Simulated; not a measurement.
Crystal: Ba2NF.

```
Ba F N
1.0
     4.10820    0.00000    0.00000
     0.00000    4.10820    0.00000
     0.00000    0.00000    5.59876
Ba F N
2 1 1
Cartesian
  2.0541 2.0541 2.7994
  0.0000 0.0000 0.0000
  2.0541 2.0541 0.0000
  0.0000 0.0000 2.7994
```

The cell comes from a database or a generator and needn't be the stable form of this composition.

Base run:

| Item | Value |
| --- | --- |
| Program | unnamed code |
| Functional | HSE06 form with a typed share of exact exchange |
| Potentials or basis | built-in PAW |
| Cutoff | 420 eV (not typed: the program's choice for these potentials) |
| k mesh | 4 × 4 × 3 |
| Occupations | fermi-dirac, width 0.05 eV |
| Spin | no spin polarisation |

Its results: band gap on the k mesh 0.49 eV, indirect (least direct gap 0.51 eV); pressure -2.0 GPa.

Q: The run is repeated on the same cell with these changes: share of exact exchange from 0.3 to 0.05. What comes out?

A: Band gap on the k mesh none (metal or under the smearing width); pressure -1.1 GPa.

Caveats: some runs use coarse meshes; the PAW data sets come from PBE, with cores solved anew for the run's functional, which leaves a small shift of forces and pressure; the thresholds are loose for stress; odd divisions of the mesh miss points on the zone boundary, where band edges often lie, so the gap on the mesh can be too wide (some runs); spin-orbit coupling is left out, which moves the levels of the heavy elements (some runs).

A k mesh can miss the band edges.

Run times: of two timed runs behind this (inputs of 4 atoms), the shorter took 37 s of wall time and the longer 58 s, on 2 threads of Intel Xeon at 2.7 GHz. Launch command: `dft run input.yaml --threads 2 --pin off --max-ram 5632MiB --backend cpu --events-out ev --progress --plain --runs-dir out`. The hosts were shared with other jobs. The program was a development build.
